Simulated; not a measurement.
## BaSeO₄ — field gradients at the nuclei

The cell is a Materials Project structure (computed, not necessarily an observed phase), atoms as given.

Space group Pnma (No. 62); a = 9.0997, b = 5.6923, c = 7.4029 Å.

```
site  Wyckoff  site symmetry       x       y       z
  Ba       4c            .m.  0.6823  0.2500  0.3423
  Se       4c            .m.  0.5639  0.2500  0.8144
  O9       8d              1  0.4188  0.5149  0.3166
 O17       4c            .m.  0.8998  0.2500  0.5930
 O21       4c            .m.  0.1996  0.2500  0.5376
```

One atom of each set is listed.

Computed with an electronic-structure code: DFT, r2SCAN, plane waves and PAW, scalar-relativistic, 500 eV cutoff, Γ-centred 3×4×4 k-points, Fermi–Dirac smearing 0.02 eV.

V_zz is the principal component of the electric field gradient with the largest magnitude, η = (V_xx − V_yy)/V_zz and C_Q = eQV_zz/h. ν_Q = 3|C_Q|/[2I(2I − 1)].

¹³⁷Ba: I = 3/2, Q = 236.0 mb; 17O: I = 5/2, Q = -25.58 mb. Nuclear quadrupole moments: year-2017 set (Pyykkö).

Problem. What field gradients does the calculation give at each kind of site?

Solution. 

| site | atoms | first shell | C_Q (MHz) | η | ν_Q (MHz) |
| --- | --- | --- | --- | --- | --- |
| Ba | 4 | 12 O at 2.71–3.47 Å | 41.4 | 0.77 | 20.7 |
| O9 | 8 | 1 Se at 1.66 Å; also 3 Ba at 2.84–3.00 Å | -10.2 | 0.02 | 1.53 |
| O17 | 4 | 1 Se at 1.64 Å; also 1 Ba at 2.71 Å | -10.6 | 0.02 | 1.59 |
| O21 | 4 | 1 Se at 1.65 Å; also 3 Ba at 2.82–3.17 Å | -10.7 | 0.01 | 1.60 |

At O9, O17 and O21 V_zz points along its bond to Se (within 2°) in each case.

Se has no stable isotope with a ground-state quadrupole moment in the table, so these sites are left out.

The largest force is 0.3 eV/Å, so the atoms aren't at the calculated equilibrium and relaxing them would move these values. Without spin–orbit coupling (the program notes it for Ba) the gradients can shift by some per cent, and by up to a factor of two, as the program warns.

The run took 80 s of wall time (80 s of CPU time) and 1.8 GiB at its peak, on 1 thread of INTEL XEON PLATINUM 8581C CPU @ 2.30GHz (Emerald Rapids) (x86_64; 8 cores open to the job, memory cap 3.0 GiB, no GPU), a shared host with a load of 0.2 a core.
